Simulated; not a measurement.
# PH2NF2: do the settings matter for the field gradients?

This input was run with an electronic-structure code:

```yaml
crystal:
  lattice:
    - [5.2125, 0.0, 0.0]
    - [0.0, 12.83, 0.0]
    - [-2.0745586277, 0.0, 4.4347516842]
  atoms:
    - { symbol: H, position: [0.753969374, 0.1330049144, 0.3206929384] }
    - { symbol: H, position: [0.246030626, 0.6330049144, 0.1793070616] }
    - { symbol: H, position: [0.246030626, 0.8669950856, 0.6793070616] }
    - { symbol: H, position: [0.753969374, 0.3669950856, 0.8206929384] }
    - { symbol: H, position: [0.569525222, 0.2275206302, 0.4049708439] }
    - { symbol: H, position: [0.430474778, 0.7275206302, 0.0950291561] }
    - { symbol: H, position: [0.430474778, 0.7724793698, 0.5950291561] }
    - { symbol: H, position: [0.569525222, 0.2724793698, 0.9049708439] }
    - { symbol: P, position: [0.2854698772, 0.0875793082, 0.1333632719] }
    - { symbol: P, position: [0.7145301228, 0.5875793082, 0.3666367281] }
    - { symbol: P, position: [0.7145301228, 0.9124206918, 0.8666367281] }
    - { symbol: P, position: [0.2854698772, 0.4124206918, 0.6333632719] }
    - { symbol: "N", position: [0.5616254408, 0.1678364454, 0.2608395262] }
    - { symbol: "N", position: [0.4383745592, 0.6678364454, 0.2391604738] }
    - { symbol: "N", position: [0.4383745592, 0.8321635546, 0.7391604738] }
    - { symbol: "N", position: [0.5616254408, 0.3321635546, 0.7608395262] }
    - { symbol: F, position: [0.1986700155, 0.0826154557, 0.4198443322] }
    - { symbol: F, position: [0.8013299845, 0.5826154557, 0.0801556678] }
    - { symbol: F, position: [0.8013299845, 0.9173845443, 0.5801556678] }
    - { symbol: F, position: [0.1986700155, 0.4173845443, 0.9198443322] }
    - { symbol: F, position: [0.0408801471, 0.1719726945, 0.9514513705] }
    - { symbol: F, position: [0.9591198529, 0.6719726945, 0.5485486295] }
    - { symbol: F, position: [0.9591198529, 0.8280273055, 0.0485486295] }
    - { symbol: F, position: [0.0408801471, 0.3280273055, 0.4514513705] }
kpoints:
  mp_grid: { grid: [1, 1, 1] }
scf:
  occupations: { method: fermi_dirac, width: 0.02 }
  n_extra_bands: 2
hamiltonian:
  xc: pbe
  pseudopotentials: { kind: paw }
output:
  forces: true
  stress: true
  populations: true
  efg:
    quadrupole_moments_barn: { H: 0.00285783, "N": 0.02044 }
    contact_densities: true
```

It converged. Of its output the block on the nuclei alone is shown, without the SCF iterations, energies, forces and stress (one atom of each set):

```
--- PAW observables at the nuclei: V_zz in 10²¹ V/m², potentials from the cell's mean, atoms counted from 1 ---
  atom   1  H  V_zz =    +3.500545   η = 0.1369   by run symmetry: allowed   C_q = +0.2419 MHz
            electrostatic potential = -35.011118 V   contact ρ = 3.087759 e/Å³
  atom   5  H  V_zz =    +3.161679   η = 0.1220   by run symmetry: allowed   C_q = +0.2185 MHz
            electrostatic potential = -34.996299 V   contact ρ = 3.000227 e/Å³
  atom   9  P  V_zz =   -17.187774   η = 0.2635   by run symmetry: allowed
            electrostatic potential = -1485.716381 V   contact ρ = 16028.657325 e/Å³
  atom  13  N  V_zz =    -6.884332   η = 0.1486   by run symmetry: allowed   C_q = -3.4025 MHz
            electrostatic potential = -507.970182 V   contact ρ = 1411.539129 e/Å³
  atom  17  F  V_zz =   +16.608107   η = 0.1312   by run symmetry: allowed
            electrostatic potential = -731.582332 V   contact ρ = 3129.593192 e/Å³
  atom  21  F  V_zz =   +16.393176   η = 0.1147   by run symmetry: allowed
            electrostatic potential = -731.845595 V   contact ρ = 3128.946196 e/Å³
```

(1) Can these gradients be trusted, and how do they compare with a run on standard settings?

Answers

(1) Not as converged values. Against the standard input the change is `kpoints.mp_grid.grid`: [4, 2, 4] → [1, 1, 1]; `scf.n_extra_bands`: not typed → 2. A site carries the number of its first atom; V_zz in 10²¹ V/m².

```tsv
site	atom	V_zz standard	η standard	V_zz here	η here
H1	1	3.51	0.13	3.50	0.14
H5	5	3.16	0.13	3.16	0.12
P	9	-17.99	0.27	-17.19	0.26
N	13	-6.96	0.08	-6.88	0.15
F17	17	15.77	0.15	16.61	0.13
F21	21	16.58	0.09	16.39	0.11
```

The largest change of V_zz is on F17, from 15.77 to 16.61. In per cent, |V_zz| changes by 0 on H, -4 on P, -1 on N, -1 to +5 on F (all sites that start above 0.5). At these positions, which the reference run relaxed to, the changed run has forces up to 0.8 eV/Å, so its atoms aren't at their own equilibrium. In the changed run the k-mesh is coarser than the standard one, so its values aren't converged ones.

Cost: of two timed runs behind this (inputs of 24 atoms), the shorter needed 4.3 s of wall time and the longer 3.2 min, on one thread of Arm Neoverse V2. Launch command: `dft run input.yaml --threads 1 --pin off --max-ram 3072MiB --backend cpu --events-out ev --progress --plain --runs-dir out`. The hosts were shared, and the program was a development build.
